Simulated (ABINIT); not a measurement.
HfPbO3 in ABINIT: the effect of potentials

The system is HfPbO3.

```xyz
5
Lattice="4.1555 0.0000 0.0000 0.0000 4.1555 0.0000 0.0000 0.0000 4.1555" Properties=species:S:1:pos:R:3 pbc="T T T"
Pb    0.0000    0.0000    0.0000
Hf    2.0777    2.0777    2.0777
O     2.0777    2.0777    0.0000
O     2.0777    0.0000    2.0777
O     0.0000    2.0777    2.0777
```

The cell comes from a database or a generator and needn't be the stable form of this composition.

Alike in all runs:

```yaml
Program: ABINIT 10.8.3 (patched build)
Task: single point
Functional: PBEsol
k_mesh: 7 × 7 × 7
Occupations: fermi-dirac, width 0.05 eV
Spin: no spin polarisation
```

Question: One run gave: gap on the mesh 2.63 eV; pressure -4.8 GPa. Which potentials did it use?
A. PseudoDojo NC SR PBEsol v0.4 stringent
B. PseudoDojo NC SR PBEsol v0.4.1 standard
C. JTH PAW PBE v2.0

Answer: A.

```csv
potentials,cutoff,gap on the mesh (eV),pressure (GPa)
PseudoDojo NC SR PBEsol v0.4.1 standard,1143 eV,2.62,-5.9
PseudoDojo NC SR PBEsol v0.4 stringent,1796 eV,2.63,-4.8
JTH PAW PBE v2.0,626 eV,2.60,-5.5
```

Caveats: spin-orbit coupling is left out, which as a rule narrows the gap of such compounds by several tenths of an eV; an odd mesh through Γ misses points on the zone boundary, where band edges often lie; the PAW data sets were made with another functional, which shifts forces and pressure a little (some runs).

The runs don't all hold the same shells in valence.

Cost: 3 timed runs behind this (PBEsol single point; inputs of 5 atoms) needed 85 s to 10 min of wall time each, on one thread of Intel Xeon 6975P-C (Granite Rapids). Launch command: `abinit run.abi > log 2>&1`. The hosts were shared with other jobs, which can slow a run.
